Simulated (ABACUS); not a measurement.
## TiGa under changes of volume

One of the cells (15.451 Å³/atom); the others are scaled copies at fixed shape and fractional positions:

```xyz
2
Lattice="2.7960 0.0000 0.0000 0.0000 2.7960 0.0000 0.0000 0.0000 3.9529" Properties=species:S:1:pos:R:3 pbc="T T T"
Ga    0.0000    0.0000    0.0000
Ti    1.3980    1.3980    1.9764
```

The cell comes from a database or a generator and needn't be the stable form of this composition.

| Item | Value |
| --- | --- |
| Program | ABACUS 3.10.1 |
| Functional | PBE |
| Potentials or basis | PseudoDojo NC SR 0.4.1 PBE standard |
| Cutoff | 1143 eV |
| Density cutoff | 4572 eV |
| Basis | plane waves |
| k mesh | 9 × 9 × 7 |
| Occupations | fermi-dirac, width 0.05 eV |
| Spin | no spin polarisation |

| volume (Å³/atom) | energy over the lowest point (meV/atom) | pressure (GPa) |
| --- | --- | --- |
| 14.524 | 41.57 | 11.5 |
| 14.833 | 22.63 | 8.2 |
| 15.142 | 9.78 | 5.2 |
| 15.451 | 2.42 | 2.5 |
| 15.760 | 0.00 | 0.0 |
| 16.069 | ? | ? |
| 16.378 | 8.13 | -4.1 |

Q: What does the run at 16.069 Å³/atom give?

A: Energy over the lowest point 2.05 meV/atom; pressure -2.2 GPa.

Worked out: A Birch-Murnaghan fit of order 3 (a polynomial in V^(-2/3)) to the other rows has its minimum at 15.77 Å³/atom with B0 = V·E''(V) = 118 GPa and B' = 4.2 at fixed shape and positions, which overstates the stiffness. It gives 2.05 meV/atom at 16.069 Å³/atom, against the run's 2.05, and -dE/dV = -2.1 GPa, against -2.2.

Energies are extrapolated to zero smearing.

Run times: 7 timed runs behind this (PBE equation of state; inputs of 2 atoms) took 5.2 to 5.7 s of wall time each (median 5.2 s), on 4 MPI ranks of Intel Xeon Platinum 8488C (Sapphire Rapids). Launch command: `OMP_NUM_THREADS=1 mpirun -np 4 abacus > log`. The hosts were shared with other jobs.
